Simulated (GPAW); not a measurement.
Runs of GPAW 26.7.0 on MgS. It takes space group F-43m (No. 216, cubic). The conventional cell has a = 5.666 Å, b = 5.666 Å, c = 5.666 Å, α = 90.00°, β = 90.00°, γ = 90.00°. S (site symmetry -43m) is surrounded by 4 Mg at 2.45 Å. Around Mg (site symmetry -43m) lie 4 S at 2.45 Å. The cell comes from a database or a generator and needn't be the stable form of this composition.

```csv
task,level,potentials or basis,cell,k mesh,cutoff (eV),smearing,response ecut,frequency,extrapolate,vertex,qp bands,mesh quality,gap on the mesh (eV),pressure (GPa),relaxed volume (Å³/atom)
single point,r2SCAN+D4,"GPAW PAW data sets (gpaw-data 1.2.1), pw",as given,8 × 8 × 8,800,fermi-dirac 0.05 eV,-,-,-,-,-,not flagged,4.13,(a),-
relaxation of cell and atoms,PBEsol+D3,"PAW data sets generated in the run's folder for this functional, pw",relaxed,8 × 8 × 8,800,fermi-dirac 0.05 eV,-,-,-,-,-,not flagged,(c),0.1,22.06
relaxation of cell and atoms,PBEsol,"PAW data sets generated in the run's folder for this functional, pw",relaxed,8 × 8 × 8,800,fermi-dirac 0.05 eV,-,-,-,-,-,not flagged,3.31,0.0,22.59
relaxation of cell and atoms,PBEsol+D3(BJ)+ATM,"PAW data sets generated in the run's folder for this functional, pw",relaxed,8 × 8 × 8,800,fermi-dirac 0.05 eV,-,-,-,-,-,not flagged,(b),0.1,22.00
```

Alike in all rows: no spin polarisation.

**Question.** Estimate the missing entries.

**Answer.** (a) -0.6; (b) 3.44; (c) 3.43.

Caveats: the real-space grid changes only in steps as the cell moves (some runs); the PAW data sets were made with another functional, which shifts forces and pressure a little (some runs).

A k mesh can miss the band edges.

Not every run made on this cell is shown here.

Timing: 4 timed runs behind this (inputs of 2 atoms) needed 56 to 82 s of wall time each, on one thread of Arm Neoverse V1. Of these: PBEsol cell relaxation, 56 s; PBEsol+D3 cell relaxation, 60 s; r2SCAN+D4 single point, 82 s. Each time covers all that its run computed. The hosts were shared, so the times are rough.
